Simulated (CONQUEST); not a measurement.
Sr3SnO:

```
CELL_PARAMETERS angstrom
5.12000 0.00000 0.00000
0.00000 5.12000 0.00000
0.00000 0.00000 5.12000
ATOMIC_POSITIONS crystal
Sn 0.98282 0.00305 0.00056
Sr 0.99869 0.50571 0.49190
Sr 0.49873 0.99340 0.49967
Sr 0.50116 0.49662 0.99930
O 0.50031 0.50522 0.49605
```

The cell isn't the ideal one: atoms moved at random, drawn with an rms of 0.05 Å.

Base run:

```yaml
Program: CONQUEST 1.3
Functional: PBE
Potentials_or_basis: PseudoDojo NC PBE, DZP, grid cutoff 200 Ha
k_mesh: 5 × 5 × 5
Occupations: fermi-dirac, width 0.05 eV
Spin: no spin polarisation
```

Its results: band gap on the k mesh none (metal or under the smearing width); pressure 2.1 GPa; largest force 0.320 eV/Å.

**Question.** The run is repeated on the same cell with these changes: potentials or basis from PseudoDojo NC PBE, DZP, grid cutoff 200 Ha to PseudoDojo NC PBE, SZ, grid cutoff 150 Ha. What comes out?

**Answer.** Band gap on the k mesh 0.72 eV, direct; pressure 12.6 GPa; largest force 0.723 eV/Å.

Caveats: the basis of atomic orbitals isn't converged, which shifts pressures, moduli and gaps; the atomic basis is small (some runs); spin-orbit coupling is left out, which moves the levels of the heavy elements (some runs); an odd mesh through Γ misses points on the zone boundary, where band edges often lie (some runs).

Of two timed runs behind this (PBE single point), the shorter needed 34 s of wall time and the longer 1.8 min, on one thread of Intel Xeon Platinum 8488C (Sapphire Rapids). Launch command: `Conquest`. The hosts were shared with other jobs, which can slow a run.
